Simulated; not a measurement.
# Band structure of RbTeAu

```
Rb Te Au
1.0
     5.93600    0.00000    0.00000
     0.00000    5.07800    0.00000
     0.00000    0.00000    7.20500
Rb Te Au
2 2 2
Cartesian
  1.4840 2.5390 5.0961
  4.4520 2.5390 2.1089
  1.4840 0.0000 2.1363
  4.4520 0.0000 5.0687
  0.0000 0.0000 0.0000
  2.9680 0.0000 0.0000
```

Atom numbers follow the list: Rb1, Rb2, Te3, Te4, Au5, Au6.

Conventional cell: a = 5.936 Å, b = 5.078 Å, c = 7.205 Å, α = 90.00°, β = 90.00°, γ = 90.00°. Rb (atom 1) is surrounded by 4 Au at 3.62 Å and 6 Te at 3.90 to 3.91 Å. Te (atom 3) has 2 Au at 2.60 Å as nearest neighbours. Au (atom 5) has 2 Te at 2.60 Å and 2 Au at 2.97 Å as nearest neighbours.

The cell is COD entry 1510283, as deposited and not checked against the literature; nothing was relaxed.

No spin–orbit coupling, which matters for the heavy atoms here.

All numbers below come from an electronic-structure code, DFT, PBE, all-electron LAPW, scalar-relativistic.

Settings: a Γ-centred 5×6×4 k mesh, Fermi–Dirac smearing of 0.08 eV, basis error target 1 meV/atom, no spin polarisation.

Points in fractions of the reciprocal vectors of this cell: Γ (0, 0, 0), X (0.5, 0, 0), S (0.5, 0.5, 0), Y (0, 0.5, 0), Z (0, 0, 0.5), U (0.5, 0, 0.5), R (0.5, 0.5, 0.5), T (0, 0.5, 0.5). The path joins them by straight lines in the order Γ–X–S–Y–Γ–Z–U–R–T; legs that retrace an earlier one aren't tabulated. Energies are in eV from the top of the valence band.

**Question.** List the levels at Z between -8 and 6 eV.

**Answer.** -5.60, -5.02, -4.56, -4.53, -3.76, -3.73, -3.57, -3.37, -3.13, -3.08, -2.76, -2.73, -2.18, -1.20, -0.41, -0.29, 1.60, 3.05, 3.56, 3.71, 3.97, 4.01, 4.46, 4.67, 4.68, 4.90, 5.19.

**Question.** List the levels at S between -8 and 6 eV.

**Answer.** -4.76 (×2), -4.29 (×2), -4.12 (×2), -3.50 (×2), -3.46 (×2), -2.90 (×2), -1.80 (×2), -1.38 (×2), 2.78 (×2), 3.63 (×2), 4.06 (×2), 4.90 (×2).

**Question.** List the levels at U between -8 and 6 eV.

**Answer.** -5.11 (×2), -4.26 (×2), -4.04 (×2), -3.57 (×2), -3.44 (×2), -3.34 (×2), -0.91 (×2), -0.76 (×2), 1.91 (×2), 4.32 (×2), 4.69 (×4), 5.63 (×2).

**Question.** What is the band gap?

**Answer.** 0.90 eV, direct at Γ.

Time and hardware: the run behind this (6 atoms in its input) took 6.6 min (wall time) on 2 threads of Arm Neoverse V1. Command: `dft run input.yaml --threads 2 --pin off --max-ram 6144MiB --backend cpu --events-out ev --progress --plain --runs-dir out`. The host was shared with other jobs. The program was a development build.
